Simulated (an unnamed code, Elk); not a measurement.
**Where the states of CaSe lie**

```
Ca Se
1.0
     0.00000    2.95600    2.95600
     2.95600    0.00000    2.95600
     2.95600    2.95600    0.00000
Ca Se
1 1
Direct
  0.00000 0.00000 0.00000
  0.50000 0.50000 0.50000
```

The cell is COD entry 1010880, as deposited and not checked against the literature; nothing was relaxed. It is an old determination, and later ones may differ.

Method: DFT, PBE, all-electron APW+lo, Dirac cores, scalar-relativistic bands (Elk 11.2.3 with local patches).

Settings: a Γ-centred 8×8×8 k mesh, Fermi–Dirac smearing of 0.0272 eV, R·Kmax = 8 on the mean sphere radius, lmax = 10, no spin polarisation; local orbitals for empty d or f shells were added to the species files; the unnamed code's LAPW agrees with Elk's plain run of this crystal within 0.15 eV in the gap (where the two part, Elk's levels and gaps are left out).

States per eV and cell, averaged over 0.4 eV, from -3.3 to 3.9 eV, with energies (bin centres) from the valence-band top; empty bins are left out. The partial columns, the largest 4 alone, are parts inside the muffin-tin spheres by angular momentum, or the part between the spheres (interstitial), summed over atoms of an element.

```json
{"E (eV)": "-3.2", "total": "0.29", "interstitial": "0.15", "Se p": "0.12", "Ca d": "0.01", "Ca p": "0.00"}
{"E (eV)": "-2.8", "total": "1.72", "interstitial": "0.88", "Se p": "0.73", "Ca d": "0.04", "Ca p": "0.02"}
{"E (eV)": "-2.4", "total": "2.25", "interstitial": "1.12", "Se p": "0.97", "Ca d": "0.04", "Ca p": "0.04"}
{"E (eV)": "-2.0", "total": "1.02", "interstitial": "0.48", "Se p": "0.47", "Ca d": "0.03", "Ca p": "0.02"}
{"E (eV)": "-1.6", "total": "2.05", "interstitial": "0.90", "Se p": "1.01", "Ca d": "0.07", "Ca p": "0.05"}
{"E (eV)": "-1.3", "total": "4.26", "interstitial": "1.67", "Se p": "2.27", "Ca d": "0.23", "Ca p": "0.06"}
{"E (eV)": "-0.9", "total": "2.98", "interstitial": "1.12", "Se p": "1.65", "Ca d": "0.16", "Ca p": "0.04"}
{"E (eV)": "-0.5", "total": "0.82", "interstitial": "0.29", "Se p": "0.48", "Ca d": "0.03", "Ca p": "0.01"}
{"E (eV)": "-0.1", "total": "0.16", "interstitial": "0.05", "Se p": "0.10", "Ca d": "0.00", "Ca p": "0.00"}
{"E (eV)": "2.2", "total": "0.07", "interstitial": "0.04", "Se p": "0.00", "Ca d": "0.02", "Ca p": "0.00"}
{"E (eV)": "2.6", "total": "0.30", "interstitial": "0.17", "Se p": "0.01", "Ca d": "0.10", "Ca p": "0.00"}
{"E (eV)": "3.0", "total": "0.54", "interstitial": "0.30", "Se p": "0.02", "Ca d": "0.19", "Ca p": "0.00"}
{"E (eV)": "3.4", "total": "0.97", "interstitial": "0.51", "Se p": "0.04", "Ca d": "0.35", "Ca p": "0.00"}
{"E (eV)": "3.8", "total": "1.49", "interstitial": "0.76", "Se p": "0.07", "Ca d": "0.55", "Ca p": "0.01"}
```

Which of the resolved shells contributes most in the top eV of the valence band?

Se p, with 56 % of all states there; Ca d follows with 5 %.

Wall time of the runs with 2 atoms in the input: unnamed code, 12 s on one thread of Arm Neoverse V1. The hosts were shared, and the unnamed code was a development build.
